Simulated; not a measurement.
CdTeMoO6: ⁹⁵Mo NMR of the central transition

Cell: a computed structure from the Materials Project (it need not be an observed phase), taken as it stands.

Space group P-42_1m (No. 113); a = 5.3616, c = 9.3456 Å.

| site | Wyckoff | site symmetry | x | y | z |
| --- | --- | --- | --- | --- | --- |
| Cd | 2b | -4.. | 0.0000 | 0.0000 | 0.5000 |
| Te | 2c | 2.mm | 0.5000 | 0.0000 | 0.7555 |
| Mo | 2c | 2.mm | 0.5000 | 0.0000 | 0.1864 |
| O7 | 4e | ..m | 0.6821 | 0.1821 | 0.0729 |
| O9 | 4e | ..m | 0.1920 | 0.6920 | 0.3777 |
| O11 | 4e | ..m | 0.7812 | 0.2812 | 0.7146 |

One atom of each set is listed.

Level of theory: DFT, r2SCAN, plane waves and PAW, scalar-relativistic, 500 eV cutoff, Γ-centred 4×4×3 k-points, Fermi–Dirac smearing 0.02 eV.

⁹⁵Mo has I = 5/2 and Q = -22.00 mb (Pyykkö 2018); at 35.2 T its Larmor frequency is ν₀ = 98.1 MHz (from the bare nuclear moment; shielding lowers the observed one by a per cent or two). Only the quadrupole interaction is simulated: positions count from each site's isotropic chemical shift, and J coupling is left out, as are shift anisotropy and dipolar coupling, which fast spinning averages.

**Question.** Simulate the second-order pattern (fast magic-angle spinning, Gaussian broadening 0.1 kHz) of site Mo (4 O at 1.74–1.90 Å; also 2 O at 2.94 Å).

**Answer.** The calculation gives C_Q = 4.85 MHz and η = 0.79, so ν_Q = 0.728 MHz and the centre of gravity lies at -17.7 ppm (-1.74 kHz).

```tsv
offset (kHz)	height
-4.159	0
-3.970	4
-3.781	8
-3.591	15
-3.402	20
-3.213	22
-3.023	23
-2.834	25
-2.645	28
-2.455	31
-2.266	44
-2.077	100
-1.887	84
-1.698	90
-1.509	73
-1.319	56
-1.130	48
-0.941	42
-0.751	38
-0.562	35
-0.373	33
-0.183	30
0.006	10
0.195	0
```

At this cell the r2SCAN pressure is -7 GPa, so with r2SCAN the cell would shrink if it were relaxed. The entry's cell may itself be off. The largest force is 1.5 eV/Å, so the atoms aren't at the calculated equilibrium and relaxing them would move these values. Without spin–orbit coupling (the program notes it for Mo) the gradients can shift by some per cent, and by up to a factor of two, as the program warns.

Cost: the run behind this (18 atoms in its input) took 94 s on one thread of Arm Neoverse V1. Command: `dft run input.yaml --threads 1 --pin off --max-ram 2560MiB --backend cpu --events-out ev --progress --plain --runs-dir out`. The host was shared with other jobs. The program was a development build.
